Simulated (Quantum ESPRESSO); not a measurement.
# MgSe (Fm-3m) in Quantum ESPRESSO: settings compared

One crystal, MgSe, is run at these levels: PBE, PW86PBE, WC; tasks: single point.

Everything below comes from runs of Quantum ESPRESSO 7.5. Logs are shortened: lines on timing, memory, paths and dates and some standing lists are left out, and cuts for length are marked.

## 1. The structure

It takes space group Fm-3m (No. 225, cubic). The conventional cell has a = 5.451 Å, b = 5.451 Å, c = 5.451 Å, α = 90.00°, β = 90.00°, γ = 90.00°. Around Se (site symmetry m-3m) lie 6 Mg at 2.73 Å. Mg (site symmetry m-3m) is surrounded by 6 Se at 2.73 Å.

## 2. Single point, PBE

File run.py:

```python
import numpy as np
from ase.calculators.espresso import Espresso, EspressoProfile
from ase import Atoms

atoms = Atoms(['Se', 'Mg'],
              cell=[[0.0, 2.7255, 2.7255], [2.7255, 0.0, 2.7255], [2.7255, 2.7255, 0.0]],
              scaled_positions=[[0.5, 0.5, 0.5], [0.0, 0.0, 0.0]],
              pbc=True)

input_data = {
    'control': {'calculation': 'scf', 'prefix': 'pwscf', 'outdir': './tmp', 'tprnfor': True, 'tstress': True, 'disk_io': 'nowf'},
    'system': {'ecutwfc': 55.0, 'ecutrho': 440.0, 'nbnd': 9, 'occupations': 'smearing', 'smearing': 'fd', 'degauss': 0.00367493},
    'electrons': {'conv_thr': 4e-10, 'electron_maxstep': 120, 'mixing_beta': 0.5},
}
pseudopotentials = {'Se': 'Se_pbe_v1.uspp.F.UPF', 'Mg': 'Mg.pbe-n-kjpaw_psl.0.3.0.UPF'}
profile = EspressoProfile(command='pw.x', pseudo_dir='pseudo')
atoms.calc = Espresso(profile=profile, input_data=input_data, pseudopotentials=pseudopotentials, kpts=(8, 8, 8), koffset=(0, 0, 0))

print(f'energy {atoms.get_potential_energy():.8f} eV')
print('forces (eV/A)')
print(np.round(atoms.get_forces(), 6))
print('stress (eV/A^3, Voigt)')
print(np.round(atoms.get_stress(), 8))
print(f'Fermi level {atoms.calc.get_fermi_level():.4f} eV')
```

Potentials or basis: SSSP 1.3 efficiency PBE.

Run with:

```console
$ OMP_NUM_THREADS=1 python run.py
```

The program printed:

```text
energy -1053.09678637 eV
forces (eV/A)
[[ 0.  0. -0.]
 [ 0.  0. -0.]]
stress (eV/A^3, Voigt)
[-0.01154032 -0.01154032 -0.01154032  0.          0.         -0.        ]
Fermi level 6.1174 eV
```

espresso.pwi:

```text
&CONTROL
   calculation      = 'scf'
   tstress          = .true.
   tprnfor          = .true.
   outdir           = './tmp'
   prefix           = 'pwscf'
   disk_io          = 'nowf'
   pseudo_dir       = 'pseudo'
/
&SYSTEM
   nbnd             = 9
   ecutwfc          = 55.0
   ecutrho          = 440.0
   occupations      = 'smearing'
   degauss          = 0.00367493
   smearing         = 'fd'
   ntyp             = 2
   nat              = 2
   ibrav            = 0
/
&ELECTRONS
   electron_maxstep = 120
   conv_thr         = 4e-10
   mixing_beta      = 0.5
/
&IONS
/
&CELL
/
&FCP
/
&RISM
/
ATOMIC_SPECIES
Se 78.971 Se_pbe_v1.uspp.F.UPF
Mg 24.305 Mg.pbe-n-kjpaw_psl.0.3.0.UPF

K_POINTS automatic
8 8 8  0 0 0

CELL_PARAMETERS angstrom
0.00000000000000 2.72550000000000 2.72550000000000
2.72550000000000 0.00000000000000 2.72550000000000
2.72550000000000 2.72550000000000 0.00000000000000

ATOMIC_POSITIONS angstrom
Se 2.7255000000 2.7255000000 2.7255000000  
Mg 0.0000000000 0.0000000000 0.0000000000
```

espresso.pwo:

```text
This program is part of the open-source Quantum ESPRESSO suite
     for quantum simulation of materials; please cite
         "P. Giannozzi et al., J. Phys.:Condens. Matter 21 395502 (2009);
         "P. Giannozzi et al., J. Phys.:Condens. Matter 29 465901 (2017);
         "P. Giannozzi et al., J. Chem. Phys. 152 154105 (2020);
     in publications or presentations arising from this work. More details at

Warning: card &CELL ignored
Warning: card &FCP ignored
Warning: card &RISM ignored

     file Mg.pbe-n-kjpaw_psl.0.3.0.UPF: wavefunction(s)  3S renormalized
     Message from routine setup:
     using ibrav=0 with symmetry is DISCOURAGED, use correct ibrav instead

     G-vector sticks info
     --------------------
     sticks:   dense  smooth     PW     G-vecs:    dense   smooth      PW
     Sum        1615     805    253                42615    15065    2637

     Using Slab Decomposition

     bravais-lattice index     =            0
     lattice parameter (alat)  =       7.2838  a.u.
     unit-cell volume          =     273.2531 (a.u.)^3
     number of atoms/cell      =            2
     number of atomic types    =            2
     number of electrons       =         8.00
     number of Kohn-Sham states=            9
     kinetic-energy cutoff     =      55.0000  Ry
     charge density cutoff     =     440.0000  Ry
     scf convergence threshold =      4.0E-10
     mixing beta               =       0.5000
     number of iterations used =            8  plain     mixing
     Exchange-correlation= SLA  PW   PBX  PBC
                           (   1   4   3   4   0   0   0)

     celldm(1)=   7.283834  celldm(2)=   0.000000  celldm(3)=   0.000000
     celldm(4)=   0.000000  celldm(5)=   0.000000  celldm(6)=   0.000000

     crystal axes: (cart. coord. in units of alat)
               a(1) = (   0.000000   0.707107   0.707107 )
               a(2) = (   0.707107   0.000000   0.707107 )
               a(3) = (   0.707107   0.707107   0.000000 )

     reciprocal axes: (cart. coord. in units 2 pi/alat)
               b(1) = ( -0.707107  0.707107  0.707107 )
               b(2) = (  0.707107 -0.707107  0.707107 )
               b(3) = (  0.707107  0.707107 -0.707107 )

     PseudoPot. # 1 for Se read from file:
     Se_pbe_v1.uspp.F.UPF
     Pseudo is Ultrasoft + core correction, Zval =  6.0
     Generated by new atomic code, or converted to UPF format
     Using radial grid of  877 points,  6 beta functions with:
                l(1) =   0
                l(2) =   0
                l(3) =   1
                l(4) =   1
                l(5) =   2
                l(6) =   2
     Q(r) pseudized with  8 coefficients,  rinner =    1.300   1.300   1.300
                                                       1.300   1.300

     PseudoPot. # 2 for Mg read from file:
     Mg.pbe-n-kjpaw_psl.0.3.0.UPF
     Pseudo is Projector augmented-wave + core cor, Zval =  2.0
     Generated using "atomic" code by A. Dal Corso  v.5.0.99 svn rev. 10869
     Shape of augmentation charge: PSQ
     Using radial grid of 1129 points,  4 beta functions with:
                l(1) =   0
                l(2) =   0
                l(3) =   1
                l(4) =   1
     Q(r) pseudized with 0 coefficients

     atomic species   valence    mass     pseudopotential
     Se                6.00    78.97100     Se( 1.00)
     Mg                2.00    24.30500     Mg( 1.00)

     48 Sym. Ops., with inversion, found

   Cartesian axes

     site n.     atom                  positions (alat units)
         1        Se     tau(   1) = (   0.7071068   0.7071068   0.7071068  )
         2        Mg     tau(   2) = (   0.0000000   0.0000000   0.0000000  )

     number of k points=    29  Fermi-Dirac smearing, width (Ry)=  0.0037
                       cart. coord. in units 2pi/alat
        k(    1) = (   0.0000000   0.0000000   0.0000000), wk =   0.0039062
        k(    2) = (   0.0883883   0.0883883  -0.0883883), wk =   0.0312500
        k(    3) = (   0.1767767   0.1767767  -0.1767767), wk =   0.0312500
        k(    4) = (   0.2651650   0.2651650  -0.2651650), wk =   0.0312500
        k(    5) = (  -0.3535534  -0.3535534   0.3535534), wk =   0.0156250
        k(    6) = (   0.1767767   0.0000000   0.0000000), wk =   0.0234375
[... 21 lines left out ...]
        k(   28) = (  -0.7071068   0.1767767  -0.0000000), wk =   0.0468750
        k(   29) = (  -0.7071068   0.3535534   0.0000000), wk =   0.0234375

     Dense  grid:    42615 G-vectors     FFT dimensions: (  50,  50,  50)

     Smooth grid:    15065 G-vectors     FFT dimensions: (  36,  36,  36)

     Initial potential from superposition of free atoms

     starting charge       7.9990, renormalised to       8.0000
     Starting wfcs are    8 randomized atomic wfcs +    1 random wfcs

     Self-consistent Calculation

     iteration #  1     ecut=    55.00 Ry     beta= 0.50
     Davidson diagonalization with overlap
     ethr =  1.00E-02,  avg # of iterations =  6.0

     Threshold (ethr) on eigenvalues was too large:
     Diagonalizing with lowered threshold

     Davidson diagonalization with overlap
     ethr =  8.15E-04,  avg # of iterations =  1.3

     total energy              =     -77.39094507 Ry
     estimated scf accuracy    <       0.06497864 Ry

     iteration #  2     ecut=    55.00 Ry     beta= 0.50
     Davidson diagonalization with overlap
     ethr =  8.12E-04,  avg # of iterations =  1.4
[... 36 lines left out ...]
     total energy              =     -77.40119294 Ry
     estimated scf accuracy    <          8.6E-10 Ry

     iteration #  8     ecut=    55.00 Ry     beta= 0.50
     Davidson diagonalization with overlap
     ethr =  1.08E-11,  avg # of iterations =  3.7

     End of self-consistent calculation

          k = 0.0000 0.0000 0.0000 (  1893 PWs)   bands (ev):

    -7.7588   5.1951   5.1951   5.1951   7.7867  12.6241  12.6241  15.1964
    16.1720

          k = 0.0884 0.0884-0.0884 (  1880 PWs)   bands (ev):

    -7.6252   3.9751   5.0945   5.0945   8.7529  12.3060  12.8477  12.8478
    14.1721

          k = 0.1768 0.1768-0.1768 (  1889 PWs)   bands (ev):
[... 6 lines left out ...]
    -6.8394   0.7818   4.6868   4.6868   9.1339  11.5488  11.5488  13.8748
    15.5209

          k =-0.3536-0.3536 0.3536 (  1892 PWs)   bands (ev):

    -6.6318   0.2394   4.6146   4.6146   9.0212  11.2925  11.2925  13.8001
    16.6473

          k = 0.1768 0.0000 0.0000 (  1884 PWs)   bands (ev):

    -7.5814   4.0084   4.8416   4.8416   9.1601  11.6347  12.7808  13.3068
    13.3068

          k = 0.2652 0.0884-0.0884 (  1894 PWs)   bands (ev):

    -7.2991   2.6651   4.5431   4.6079   9.8664  11.4593  11.7237  13.3815
    14.3832

          k = 0.3536 0.1768-0.1768 (  1887 PWs)   bands (ev):
[... 11 lines left out ...]
    -6.6605   0.6441   3.7711   4.5899   9.8357  10.8526  11.6913  14.5085
    16.0273

          k =-0.0884-0.2652 0.2652 (  1888 PWs)   bands (ev):

    -7.0299   1.6771   3.9176   4.8881  10.1070  11.5246  11.9874  12.8083
    14.4400

          k = 0.0000-0.1768 0.1768 (  1895 PWs)   bands (ev):

    -7.4167   3.0333   4.4287   5.1133   9.6881  11.9345  12.5703  12.7773
    13.2347

          k = 0.3536 0.0000 0.0000 (  1876 PWs)   bands (ev):

    -7.1126   2.4532   4.1538   4.1538   9.2466  10.3156  12.6244  14.8052
    14.8052

          k = 0.4419 0.0884-0.0884 (  1894 PWs)   bands (ev):

    -6.7823   1.6312   3.6325   3.9189   8.7297  10.4019  13.1175  14.3602
    16.1108

          k =-0.1768-0.5303 0.5303 (  1881 PWs)   bands (ev):

    -6.4857   1.0190   2.8853   3.9258   8.7204  11.4984  13.3320  13.4331
    16.7407

          k =-0.0884-0.4419 0.4419 (  1876 PWs)   bands (ev):

    -6.4424   0.9769   2.4431   4.1724   9.1527  12.0943  12.7486  14.1634
    15.9807

          k = 0.0000-0.3536 0.3536 (  1883 PWs)   bands (ev):

    -6.6886   1.3147   2.7682   4.5658   9.9995  12.0118  12.2791  12.7696
    15.0592

          k = 0.5303-0.0000 0.0000 (  1872 PWs)   bands (ev):

    -6.5668   1.3440   3.6070   3.6070   7.6250   9.4548  15.1922  16.4021
    16.4021

          k =-0.0884-0.6187 0.6187 (  1875 PWs)   bands (ev):

    -6.3643   1.1137   2.9121   3.5476   7.6292   9.8630  15.4559  15.4687
    17.1191

          k = 0.0000-0.5303 0.5303 (  1878 PWs)   bands (ev):

    -6.3121   1.4175   1.8535   3.7587   8.2316  11.4821  14.1358  15.0533
    15.6237

          k =-0.7071 0.0000 0.0000 (  1868 PWs)   bands (ev):

    -6.3088   0.9278   3.4077   3.4077   6.9900   9.1619  16.9408  17.3605
    17.3605

          k = 0.3536 0.1768 0.0000 (  1895 PWs)   bands (ev):

    -6.9891   1.9232   3.6542   4.4938  10.0567  11.2364  11.4899  13.6212
    14.7453

          k =-0.2652-0.4419 0.6187 (  1884 PWs)   bands (ev):

    -6.6301   1.1230   3.1092   4.1565   9.9546  10.9074  12.4360  13.5161
    16.0991

          k =-0.1768-0.3536 0.5303 (  1868 PWs)   bands (ev):
[... 6 lines left out ...]
    -6.5091   1.3087   3.0553   3.4892   8.6226  10.5252  13.0930  15.3390
    16.5666

          k =-0.0884-0.4419 0.6187 (  1872 PWs)   bands (ev):

    -6.3366   1.3119   2.2534   3.3245   9.0795  11.6599  12.6989  14.4982
    16.6808

          k = 0.0000-0.3536 0.5303 (  1883 PWs)   bands (ev):

    -6.3921   1.3417   2.1084   3.6489   9.6518  11.5780  12.8981  13.8911
    16.4729

          k =-0.7071 0.1768-0.0000 (  1872 PWs)   bands (ev):

    -6.2912   1.1740   2.8395   2.9705   8.1082  10.2690  14.3963  15.5813
    17.5944

          k =-0.7071 0.3536 0.0000 (  1888 PWs)   bands (ev):

    -6.2734   1.8742   1.8742   2.6384   9.7300  12.1718  12.7761  12.7761
    18.3022

     the Fermi energy is     6.1174 ev

!    total energy              =     -77.40119294 Ry
     estimated scf accuracy    <          2.6E-11 Ry
     smearing contrib. (-TS)   =      -0.00000000 Ry
     internal energy E=F+TS    =     -77.40119294 Ry

     The total energy is F=E-TS. E is the sum of the following terms:
     one-electron contribution =       3.27589141 Ry
     hartree contribution      =       2.40391529 Ry
     xc contribution           =     -31.46671828 Ry
     ewald contribution        =     -20.34270123 Ry
     one-center paw contrib.   =     -31.27158013 Ry

     convergence has been achieved in   8 iterations

     Forces acting on atoms (cartesian axes, Ry/au):

     atom    1 type  1   force =     0.00000000    0.00000000   -0.00000000
     atom    2 type  2   force =     0.00000000    0.00000000   -0.00000000

     Total force =     0.000000     Total SCF correction =     0.000000

     Computing stress (Cartesian axis) and pressure

          total   stress  (Ry/bohr**3)                   (kbar)     P=       18.49
   0.00012569   0.00000000  -0.00000000           18.49        0.00       -0.00
  -0.00000000   0.00012569  -0.00000000           -0.00       18.49       -0.00
   0.00000000  -0.00000000   0.00012569            0.00       -0.00       18.49

=------------------------------------------------------------------------------=
   JOB DONE.
=------------------------------------------------------------------------------=
```

Wall time 12 s (1 thread of Arm Neoverse V2, shared host); peak memory 0.2 GiB.

Results:

* Free energy: -1053.0969 eV
* Pressure: 1.8 GPa
* Band gap on the k mesh: 1.79 eV, indirect (least direct gap 2.59 eV)

A k mesh can miss the band edges.

(Part 1 of 2 ends here.)
